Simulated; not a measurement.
## I: the effect of target pressure

The system is I.

```
I
1.0
     3.63503   -2.39502    0.00000
     3.63503    2.39502    0.00000
     0.00000    0.00000    9.79344
I
4
Cartesian
  3.6350 -0.7152 3.7646
  3.6350 1.6799 1.1321
  3.6350 0.7152 6.0288
  3.6350 -1.6799 8.6613
```

Alike in all runs:

* Program: an electronic-structure code
* Task: relaxation of cell and atoms
* Functional: PBEsol
* Potentials or basis: all-electron LAPW, scalar-relativistic
* Basis error allowed: 0.002 eV/atom
* k mesh: 7 × 7 × 3
* Occupations: fermi-dirac, width 0.05 eV
* Spin: no spin polarisation

Each run relaxes the cell or the atoms first.

```csv
target pressure,relaxed volume (Å³/atom)
0 GPa,39.61
5 GPa,31.73
10 GPa,28.74
20 GPa,?
30 GPa,22.66
```

What does the run with target pressure 20 GPa give?

Relaxed volume 24.70 Å³/atom.

Worked out: A parabola through the other rows of the relaxed volume, of slope -0.266 Å³/atom per GPa there, gives 22.55 Å³/atom, against the run's 24.70.

Caveats: the volume moved by over 15 % (some runs).

The runs don't all hold the same shells in valence.

Timing: 5 timed runs behind this (PBEsol cell relaxation; inputs of 4 atoms) needed 6.8 to 13 min of wall time each (median 7.3 min), on 2 threads of Intel Xeon at 2.5 GHz (Skylake/Cascade Lake). The hosts were shared, and the program was a development build.
